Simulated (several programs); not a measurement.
**Many methods on one cell: BeI2 (Ibam)**

BeI2 (started from an entry of an open crystallographic database), relaxed with r2SCAN+rVV10 in the unnamed code, was computed with several methods. The symmetry is Ibam (No. 72, orthorhombic); conventional cell a = 5.991 Å, b = 11.329 Å, c = 6.004 Å, 33.96 Å³ an atom. Around Be lie 4 I at 2.42 Å; around I lie 2 Be at 2.42 Å. No spin polarisation and no zero-point or thermal motion.

```
CELL_PARAMETERS angstrom
-2.99530 5.66462 3.00206
2.99530 -5.66462 3.00206
2.99530 5.66462 -3.00206
ATOMIC_POSITIONS crystal
Be 0.25000 0.25000 0.00000
Be 0.75000 0.75000 0.00000
I 0.11861 0.22394 0.34254
I 0.88139 0.77606 0.65746
I 0.38139 0.72394 0.10533
I 0.61861 0.27606 0.89467
```

Gaps and times are for a single point on this cell; volume and bulk modulus come from each method's own relaxation or energy curve at fixed shape, which is too stiff where a cell has free coordinates or axes. Times are rough, from shared hosts (AMD EPYC 7R13 Processor; Arm Neoverse V2; NVIDIA H100 80GB HBM3), and each method has its own mesh and cell size. A double dagger marks a value from a curve with shape and coordinates held. PM6 (MOPAC), PM7 (MOPAC), GFN1-xTB (tblite), GFN2-xTB (tblite) treat a cluster of cells at its zone centre, which samples few k points: where these miss a band edge, the gap comes out too large for that reason alone. Gaps from k meshes are read at a limited set of points (mesh, symmetry points, PBE's band edges), so each method's own least gap may be somewhat smaller. xTB and the PM methods were fitted mostly to molecules, and can miss a solid's gap by electronvolts. Minimal bases can be far off for gaps. Times of the plane-wave rungs are withheld (a dash), since they come from other jobs, hosts and meshes; the meshes of hybrids and Hartree-Fock don't converge their gaps to the digits shown. Curves at held shape can't give the bulk modulus of a layered or molecular crystal, so none is listed. GLLB-SC's gap includes the derivative discontinuity. d marks a direct gap, i an indirect one (no mark: not told apart), a dash a value that wasn't computed or didn't pass its checks.

```tsv
method	kind	gap (eV)	own volume (Å³/atom)	bulk modulus (GPa)	atoms computed	processor time
PBE-D3(BJ)	semilocal	–	33.24	–	6	–
r2SCAN+rVV10	semilocal	–	33.96	–	6	–
PBE-D4	semilocal	–	33.24	–	6	–
GFN1-xTB (tblite)	tight binding	5.81	36.59‡	–	cluster	–
GFN2-xTB (tblite)	tight binding	5.44	36.55‡	–	cluster	–
light PBE (260 eV, its own mesh)	light plane-wave	3.81 i	–	–	6	2.6 s
PM7 (MOPAC)	semi-empirical	9.78	32.06‡	–	cluster	–
PM6 (MOPAC)	semi-empirical	7.75	–	–	cluster	–
PBE/SZV (CP2K)	small basis	2.99 i	–	–	6	–
PBE/DZVP (CP2K)	small basis	3.68 i	–	–	6	–
PBE	semilocal	3.81 i	–	–	6	–
LDA	semilocal	3.74 i	–	–	6	–
r2SCAN	semilocal	4.25 i	–	–	6	–
PBE+SOC	semilocal	3.46 i	–	–	6	–
HSE06	hybrid	4.78 i	–	–	6	–
GLLB-SC (GPAW)	model potential	6.01	–	–	6	–
PBE0	hybrid	5.49 i	–	–	6	–
DDH-PBE0	hybrid	5.55 i	–	–	6	–
```

Against HSE06 (4.78 eV) the nearest gap at the points sampled is that of r2SCAN (-0.53 eV) and the farthest that of PM7 (MOPAC) (+5.00 eV). HSE06 is only a yardstick of convenience: for gaps this wide it usually falls short of measured ones, so a larger value can be the better one.

Only the rows marked +SOC include spin-orbit coupling.
